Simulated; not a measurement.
A (111) slab of TaN (Fm-3m (No. 225)), 9 planes, outer planes N (top) and N (bottom), with 9 atoms (Ta4N5) in a surface cell of A = 8.449 Å², as cut from the bulk:

```yaml
crystal:
  lattice:
    - [3.12348, 0.00000, 0.00000]
    - [-1.56174, 2.70501, 0.00000]
    - [0.00000, 0.00000, 25.20125]
  atoms:
    - { symbol: N, position: [0.66667, 0.33333, 0.29760] }
    - { symbol: Ta, position: [0.00000, 0.00000, 0.34820] }
    - { symbol: N, position: [0.33333, 0.66667, 0.39880] }
    - { symbol: Ta, position: [0.66667, 0.33333, 0.44940] }
    - { symbol: N, position: [0.00000, 0.00000, 0.50000] }
    - { symbol: Ta, position: [0.33333, 0.66667, 0.55060] }
    - { symbol: N, position: [0.66667, 0.33333, 0.60120] }
    - { symbol: Ta, position: [0.00000, 0.00000, 0.65180] }
    - { symbol: N, position: [0.33333, 0.66667, 0.70240] }
```

These are results of an electronic-structure code, DFT PBE, scalar-relativistic, plane waves, PAW, not measurements. Cutoff 420 eV; k points 12×12×1 on the computed 9-atom cell (Γ-centred); Gaussian smearing, width 0.10 eV; no spin polarisation.

The relaxed slab holds 4 formula units of TaN and 1 further N. Against those formula units in the bulk and the further N in its standard state it lies -0.673 eV higher. The formation energy of TaN from the standard states is -1.655 eV a formula unit (uncorrected, no zero-point or thermal terms).

Question: Over what range can the chemical potential of N vary, and what is the surface energy at both ends?

Answer: In contact with the bulk, μ(N) + μ(Ta) is fixed. With Δμ counted from the standard states, Δμ(N) ≤ 0 keeps elemental N from forming, and Δμ(Ta) ≤ 0 requires Δμ(N) ≥ ΔH = -1.655 eV. Other compounds of N and Ta can narrow this range. Then γ, the mean of both faces, = [-0.673 eV − 1.00·Δμ(N)]/(2A). At the N-rich end (Δμ = 0): -0.673/(2 × 8.449) × 16.02 = -0.64 J/m². At the N-poor end: (-0.673 + 1.655)/(2 × 8.449) × 16.02 = 0.93 J/m².

Question: How does its energy depend on growth conditions?

Answer: It carries an excess of N, so its energy falls by 0.95 J/m² for each eV that μ(N) rises: N-rich conditions lower it; whether it appears depends on the other terminations. A negative value at that end means that the bulk would rather take up more of this element, so other phases of the binary must be checked.

Spin polarisation was left out, and a magnetic state may lie lower.

The reference crystal is the rock-salt form of TaN, which isn't its usual structure.

The surface energy changes sign within the allowed range, at Δμ(N) = -0.673 eV. Above that value, creating this N-terminated surface from the rock-salt crystal and nitrogen releases energy, so γ there signals a driving force for nitrogen uptake rather than the cost of a stable facet. The chemical reason is probably that Ta in the mononitride keeps 5d electrons beyond those needed for Ta–N bonding. Additional N can accept them into low-lying 2p states, moving Ta towards its highest oxidation state, as in the known N-rich tantalum nitrides. The same metallic d electrons can compensate the polar (111) termination, which in an ionic insulator would call for reconstruction or adsorbates.

Part of the low energy may also come from the slab's interior: cubic TaN is prone to lattice instability when stoichiometric, and the free surfaces may allow distortions that the reference cell forbids. A single thickness can't separate such a bulk-like gain, which would grow with the number of layers, from a true surface term.

Time and hardware: 6 of the runs behind this took 4 s to 2.1 min of wall time each (median 8.3 s), on 1 to 2 threads of Arm Neoverse V1 or Arm Neoverse V2 (where recorded). For example: PBE cell relaxation (2 atoms), 5.5 s on 2 threads; PBE single point (2 runs, 2 to 9 atoms), 11 to 26 s each on one thread; PBE relaxation (9 atoms), 2.1 min on one thread. Launch command of the longest: `dft run input.yaml --threads 1 --pin off --max-ram 2560MiB --backend cpu --events-out ev --progress --plain --runs-dir out`. This isn't a like-for-like benchmark. Some hosts were shared, and the program was a development build.
